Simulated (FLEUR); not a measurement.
Here is a FLEUR MaX-R8.1 (later development tree) calculation.

inp.xml

```xml
<?xml version="1.0" encoding="UTF-8" standalone="no"?>
<fleurInput fleurInputVersion="0.39">
   <comment>
      CdPbS2                                                                                              
   </comment>
   <calculationSetup>
      <cutoffs Kmax="4.52" Gmax="14.0" GmaxXC="14.0" numbands="0"/>
      <scfLoop itmax="80" minDistance="0.0001" maxIterBroyd="30" imix="Anderson" alpha="0.05" precondParam="0.0" spinf="2.0" sdNocoIR="T"/>
      <coreElectrons ctail="F" frcor="F" kcrel="0" coretail_lmax="0"/>
      <xcFunctional name="LibXC" relativisticCorrections="F">
         <LibXCName exchange="mgga_x_r2scan" correlation="mgga_c_r2scan"/>
         <AuxGGA exchange="117" correlation="130"/>
      </xcFunctional>
      <magnetism jspins="1"/>
      <soc l_soc="F" theta="0.0" phi="0.0" spav="F"/>
      <expertModes spex="0" secvar="F"/>
      <geometryOptimization l_f="F" forcealpha="1.0" forcemix="BFGS" epsdisp="0.00001" epsforce="0.00001"/>
      <ldaU l_linMix="F" mixParam="0.05" spinf="1.0"/>
   </calculationSetup>
   <cell>
      <bzIntegration valenceElectrons="52.0" mode="hist" fermiSmearingEnergy="0.00183747">
         <kPointListSelection listName="default-1"/>
         <!-- k-points included here -->
         <xi:include xmlns:xi="http://www.w3.org/2001/XInclude" href="kpts.xml"> </xi:include>
      </bzIntegration>
      <!-- symmetry operations included here -->
      <xi:include xmlns:xi="http://www.w3.org/2001/XInclude" href="sym.xml"> </xi:include>
      <bulkLattice scale="1.0">
         <bravaisMatrix>
            <row-1>    7.7319675066169919     0.0000000000000000     0.0000000000000000</row-1>
            <row-2>    0.0000000000000000     7.7319675066169919     0.0000000000000000</row-2>
            <row-3>    0.0000000000000000     0.0000000000000000    10.9498800789876025</row-3>
         </bravaisMatrix>
      </bulkLattice>
   </cell>
   <atomSpecies>
      <species name="Lead (Pb)" element="Pb" atomicNumber="82">
         <mtSphere radius="2.66" gridPoints="879" logIncrement="0.015"/>
         <atomicCutoffs lmax="10" lnonsphr="10"/>
         <electronConfig flipSpins="F">
[... 21 lines left out ...]
         <lo type="SCLO" l="1" n="4" eDeriv="0"/>
         <lo type="SCLO" l="1" n="4" eDeriv="1"/>
         <lo type="SCLO" l="2" n="4" eDeriv="2"/>
         <lo type="SCLO" l="3" n="4" eDeriv="2"/>
      </species>
      <species name="Sulfur (S)" element="S" atomicNumber="16">
         <mtSphere radius="2.17" gridPoints="717" logIncrement="0.016"/>
         <atomicCutoffs lmax="9" lnonsphr="9"/>
         <electronConfig flipSpins="F">
            <coreConfig>(1s1/2) (2s1/2) (2p1/2) (2p3/2)</coreConfig>
            <valenceConfig>(3s1/2) (3p1/2) (3p3/2)</valenceConfig>
            <stateOccupation state="(3p1/2)" spinUp="0.666667" spinDown="0.666667"/>
            <stateOccupation state="(3p3/2)" spinUp="1.333333" spinDown="1.333333"/>
         </electronConfig>
         <energyParameters s="3" p="3" d="3" f="4"/>
         <lo type="SCLO" l="0" n="3" eDeriv="2"/>
         <lo type="SCLO" l="1" n="3" eDeriv="2"/>
         <lo type="SCLO" l="2" n="3" eDeriv="2"/>
         <lo type="SCLO" l="3" n="4" eDeriv="2"/>
      </species>
   </atomSpecies>
   <atomGroups>
      <atomGroup species="Lead (Pb)">
         <relPos label="                   1">1.000/2.000 1.000/2.000 1.000/2.000</relPos>
         <force calculate="T" relaxXYZ="TTT"/>
      </atomGroup>
      <atomGroup species="Cadmium (Cd)">
         <relPos label="                   2">.0000000000 .0000000000 .0000000000</relPos>
         <force calculate="T" relaxXYZ="TTT"/>
      </atomGroup>
      <atomGroup species="Sulfur (S)">
         <relPos label="                   3">1.000/2.000 1.000/2.000 .0000000000</relPos>
         <force calculate="T" relaxXYZ="TTT"/>
      </atomGroup>
      <atomGroup species="Sulfur (S)">
         <relPos label="                   4">.0000000000 .0000000000 1.000/2.000</relPos>
         <force calculate="T" relaxXYZ="TTT"/>
      </atomGroup>
   </atomGroups>
   <output dos="F" band="F" slice="F">
      <checks vchk="F" cdinf="F"/>
      <bandDOS minEnergy="-.5*Htr" maxEnergy="0.5*Htr" sigma="0.015" storeEVData="T"/>
      <vacuumDOS vacdos="F" integ="F" star="F" nstars="0" locx1="0.0" locy1="0.0" locx2="0.0" locy2="0.0" nstm="0" tworkf="0.0"/>
      <unfoldingBand unfoldBand="F" supercellX="1" supercellY="1" supercellZ="1"/>
      <plotting iplot="0" polar="F">
         <plot TwoD="T" vec1="  1.0  0.0  0.0" vec2="  0.0  1.0  0.0" vec3="  0.0  0.0  1.0" zero="  0.0  0.0  0.0" file="plot"/>
      </plotting>
      <chargeDensitySlicing numkpt="0" minEigenval="0.0" maxEigenval="0.0" nnne="0" pallst="F"/>
      <specialOutput eonly="F"/>
      <moessbauerParams electricFieldGradient="T" isomerShift="T" coreHyperfine="T" valenceHyperfine="T"/>
      <magneticCircularDichroism mcd="F" energyLo="-10.0" energyUp="0.0"/>
   </output>
  <!-- We include the file relax.xml here to enable relaxations (see documentation) -->
  <xi:include xmlns:xi="http://www.w3.org/2001/XInclude" href="relax.xml"> <xi:fallback/> </xi:include>
</fleurInput>
```

Contents of crystal.txt:

```
CdPbS2
&input cartesian=F /
4.0915810000  0.0000000000  0.0000000000
0.0000000000  4.0915810000  0.0000000000
0.0000000000  0.0000000000  5.7944270000
1.8897261246
1.0 1.0 1.0

4
82 0.5000000000  0.5000000000  0.5000000000
48 0.0000000000  0.0000000000  0.0000000000
16 0.5000000000  0.5000000000  0.0000000000
16 0.0000000000  0.0000000000  0.5000000000

&kpt div1=7 div2=7 div3=5 gamma=T /
```

Contents of inp.xml (bands):

```
<?xml version="1.0" encoding="UTF-8" standalone="no"?>
<fleurInput fleurInputVersion="0.39">
   <comment>
      CdPbS2                                                                                              
   </comment>
   <calculationSetup>
      <cutoffs Kmax="4.52" Gmax="14.0" GmaxXC="14.0" numbands="0"/>
      <scfLoop itmax="80" minDistance="0.0001" maxIterBroyd="30" imix="Anderson" alpha="0.05" precondParam="0.0" spinf="2.0" sdNocoIR="T"/>
      <coreElectrons ctail="F" frcor="F" kcrel="0" coretail_lmax="0"/>
      <xcFunctional name="LibXC" relativisticCorrections="F">
         <LibXCName exchange="mgga_x_r2scan" correlation="mgga_c_r2scan"/>
         <AuxGGA exchange="117" correlation="130"/>
      </xcFunctional>
      <magnetism jspins="1"/>
      <soc l_soc="F" theta="0.0" phi="0.0" spav="F"/>
      <expertModes spex="0" secvar="F"/>
      <geometryOptimization l_f="F" forcealpha="1.0" forcemix="BFGS" epsdisp="0.00001" epsforce="0.00001"/>
      <ldaU l_linMix="F" mixParam="0.05" spinf="1.0"/>
   </calculationSetup>
   <cell>
      <bzIntegration valenceElectrons="52.0" mode="hist" fermiSmearingEnergy="0.00183747">
         <kPointListSelection listName="path-1"/>
         <!-- k-points included here -->
         <xi:include xmlns:xi="http://www.w3.org/2001/XInclude" href="kpts.xml"> </xi:include>
      </bzIntegration>
      <!-- symmetry operations included here -->
      <xi:include xmlns:xi="http://www.w3.org/2001/XInclude" href="sym.xml"> </xi:include>
      <bulkLattice scale="1.0">
         <bravaisMatrix>
            <row-1>    7.7319675066169919     0.0000000000000000     0.0000000000000000</row-1>
            <row-2>    0.0000000000000000     7.7319675066169919     0.0000000000000000</row-2>
            <row-3>    0.0000000000000000     0.0000000000000000    10.9498800789876025</row-3>
         </bravaisMatrix>
      </bulkLattice>
   </cell>
   <atomSpecies>
      <species name="Lead (Pb)" element="Pb" atomicNumber="82">
         <mtSphere radius="2.66" gridPoints="879" logIncrement="0.015"/>
         <atomicCutoffs lmax="10" lnonsphr="10"/>
         <electronConfig flipSpins="F">
[... 24 lines left out ...]
         <lo type="SCLO" l="3" n="4" eDeriv="2"/>
      </species>
      <species name="Sulfur (S)" element="S" atomicNumber="16">
         <mtSphere radius="2.17" gridPoints="717" logIncrement="0.016"/>
         <atomicCutoffs lmax="9" lnonsphr="9"/>
         <electronConfig flipSpins="F">
            <coreConfig>(1s1/2) (2s1/2) (2p1/2) (2p3/2)</coreConfig>
            <valenceConfig>(3s1/2) (3p1/2) (3p3/2)</valenceConfig>
            <stateOccupation state="(3p1/2)" spinUp="0.666667" spinDown="0.666667"/>
            <stateOccupation state="(3p3/2)" spinUp="1.333333" spinDown="1.333333"/>
         </electronConfig>
         <energyParameters s="3" p="3" d="3" f="4"/>
         <lo type="SCLO" l="0" n="3" eDeriv="2"/>
         <lo type="SCLO" l="1" n="3" eDeriv="2"/>
         <lo type="SCLO" l="2" n="3" eDeriv="2"/>
         <lo type="SCLO" l="3" n="4" eDeriv="2"/>
      </species>
   </atomSpecies>
   <atomGroups>
      <atomGroup species="Lead (Pb)">
         <relPos label="                   1">1.000/2.000 1.000/2.000 1.000/2.000</relPos>
         <force calculate="T" relaxXYZ="TTT"/>
      </atomGroup>
      <atomGroup species="Cadmium (Cd)">
         <relPos label="                   2">.0000000000 .0000000000 .0000000000</relPos>
         <force calculate="T" relaxXYZ="TTT"/>
      </atomGroup>
      <atomGroup species="Sulfur (S)">
         <relPos label="                   3">1.000/2.000 1.000/2.000 .0000000000</relPos>
         <force calculate="T" relaxXYZ="TTT"/>
      </atomGroup>
      <atomGroup species="Sulfur (S)">
         <relPos label="                   4">.0000000000 .0000000000 1.000/2.000</relPos>
         <force calculate="T" relaxXYZ="TTT"/>
      </atomGroup>
   </atomGroups>
   <output dos="F" band="T" slice="F">
      <checks vchk="F" cdinf="F"/>
      <bandDOS minEnergy="-.5*Htr" maxEnergy="0.5*Htr" sigma="0.015" storeEVData="T"/>
      <vacuumDOS vacdos="F" integ="F" star="F" nstars="0" locx1="0.0" locy1="0.0" locx2="0.0" locy2="0.0" nstm="0" tworkf="0.0"/>
      <unfoldingBand unfoldBand="F" supercellX="1" supercellY="1" supercellZ="1"/>
      <plotting iplot="0" polar="F">
         <plot TwoD="T" vec1="  1.0  0.0  0.0" vec2="  0.0  1.0  0.0" vec3="  0.0  0.0  1.0" zero="  0.0  0.0  0.0" file="plot"/>
      </plotting>
      <chargeDensitySlicing numkpt="0" minEigenval="0.0" maxEigenval="0.0" nnne="0" pallst="F"/>
      <specialOutput eonly="F"/>
      <moessbauerParams electricFieldGradient="T" isomerShift="T" coreHyperfine="T" valenceHyperfine="T"/>
      <magneticCircularDichroism mcd="F" energyLo="-10.0" energyUp="0.0"/>
   </output>
  <!-- We include the file relax.xml here to enable relaxations (see documentation) -->
  <xi:include xmlns:xi="http://www.w3.org/2001/XInclude" href="relax.xml"> <xi:fallback/> </xi:include>
</fleurInput>
```

Potentials or basis: all-electron, FLAPW.

Launch:

```bash
$ inpgen -f crystal.txt -profile fastHighL
$ # inp.xml edited to the form shown
$ fleur_MPI
$ fleur_MPI   # second run, on inp.xml (bands)
```

(1) What does it give for the band gap along the path?

## Answers

(1) none (metal or under the smearing width).

Caveat: the meta-GGA is that of a development version, with a GGA for the radial functions and cores and without core tails; spin-orbit coupling is left out, which moves the levels of the heavy elements.

Timing: the r2SCAN band structure behind this (4 atoms in its input) took 6.2 min of wall time on one thread of AMD EPYC 7R43 (Zen 3). The command was `inpgen -f crystal.txt -profile fastHighL; fleur_MPI; fleur_MPI (bands)`. The host was shared with other jobs.
